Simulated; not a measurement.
AlP (P6_3mc) under strain

A 4-atom cell of AlP (P6_3mc) from a materials database, relaxed with r2SCAN in a PAW code. Space group P6_3mc (No. 186), hexagonal; a = 3.867 Å, c = 6.352 Å in the conventional setting, 20.56 Å³ an atom. Around Al lie 4 P at 2.37–2.38 Å; around P lie 4 Al at 2.37–2.38 Å.

The axes x, y and z are those of this cell:
```yaml
crystal:
  lattice:
    - [3.86663, 0.00000, 0.00000]
    - [-1.93331, 3.34860, 0.00000]
    - [0.00000, 0.00000, 6.35185]
  atoms:
    - { symbol: Al, position: [0.33333, 0.66667, 0.00016] }
    - { symbol: Al, position: [0.66667, 0.33333, 0.50016] }
    - { symbol: P, position: [0.33333, 0.66667, 0.37484] }
    - { symbol: P, position: [0.66667, 0.33333, 0.87484] }
```

Unstrained: PBE gives an indirect gap of 1.950 eV, from Γ to M; the least direct gap is 2.408 eV at Γ. r2SCAN gives an indirect gap of 2.299 eV, from Γ to M; the least direct gap is 2.911 eV at Γ. HSE06 gives an indirect gap of 2.668 eV, from Γ to M; the least direct gap is 3.225 eV at Γ. Meshes: PBE 12×12×4, r2SCAN 12×12×4, HSE06 6×6×4. Strains are changes of length per length. After each strain the atoms were relaxed again with r2SCAN within the symmetry that the strain leaves, so tilts or polar shifts that break it weren't tested; points keep the names that they have in the unstrained zone. The values are computed, spin-unpolarised, and not measurements.

Changes of the least gap in eV (an overlap counts as a negative gap):
```csv
strain,volume change (%),space group,PBE,r2SCAN,HSE06,"energy rise, r2SCAN (meV/atom)"
isotropic -1.71 % on every length,-5.0,P6_3mc,-0.053,-0.046,-0.049,16.1
isotropic -4.32 % on every length,-12.4,P6_3mc,-0.160,-0.146,-0.151,111.6
uniaxial +5.44 % along y,+5.4,Cmc2_1,-0.351,-0.380,-0.375,29.4
uniaxial +1.16 % along z,+1.2,P6_3mc,+0.038,+0.038,+0.038,1.5
```

Isotropic -1.71 % on every length. HSE06: the gap goes from 2.668 to 2.619 eV (-0.049 eV); with r2SCAN the top three valence levels at Γ, grouped 2+1 from the top over 126 meV, become 2+1 over 137 meV. Stress change with r2SCAN, compression positive: xx +5.17, yy +5.17, zz +5.24 GPa. For HSE06, dE_g/d ln V = 1.0 eV over this step.

Isotropic -4.32 % on every length. HSE06: the gap goes from 2.668 to 2.517 eV (-0.151 eV); with r2SCAN the top three valence levels at Γ, grouped 2+1 from the top over 126 meV, become 2+1 over 158 meV. Stress change with r2SCAN, compression positive: xx +15.52, yy +15.52, zz +15.84 GPa. For HSE06, dE_g/d ln V = 1.1 eV over this step.

Uniaxial +5.44 % along y, other directions held. HSE06: the gap goes from 2.668 to 2.293 eV (-0.375 eV); with r2SCAN the top three valence levels at Γ, grouped 2+1 from the top over 126 meV, become 1+1+1 over 308 meV. Stress change with r2SCAN, compression positive: xx -2.67, yy -8.15, zz -2.08 GPa.

Uniaxial +1.16 % along z, other directions held. HSE06: the gap goes from 2.668 to 2.706 eV (+0.038 eV); with r2SCAN the top three valence levels at Γ, grouped 2+1 from the top over 126 meV, become 2+1 over 216 meV. Stress change with r2SCAN, compression positive: xx -0.49, yy -0.49, zz -2.12 GPa.

The meshes of the hybrids are coarse, so their gaps aren't converged to the digits shown.

The splittings at Γ are without spin-orbit coupling, which regroups them where it is of like size or larger.

Wall times with 4 atoms in the input: PBE single point (5 runs), 2.1 to 5.1 s each; r2SCAN single point (5 runs), 4.9 to 12 s each; HSE06 single point (5 runs), 35 to 63 s each. They ran on 4 threads of Arm Neoverse V1. Launch command: `dft run input.yaml --threads 4 --pin off --max-ram 4608MiB --backend cpu --events-out ev --progress --plain --runs-dir out`. Each time covers all that its run computed. The hosts were shared, and the program was a development build.
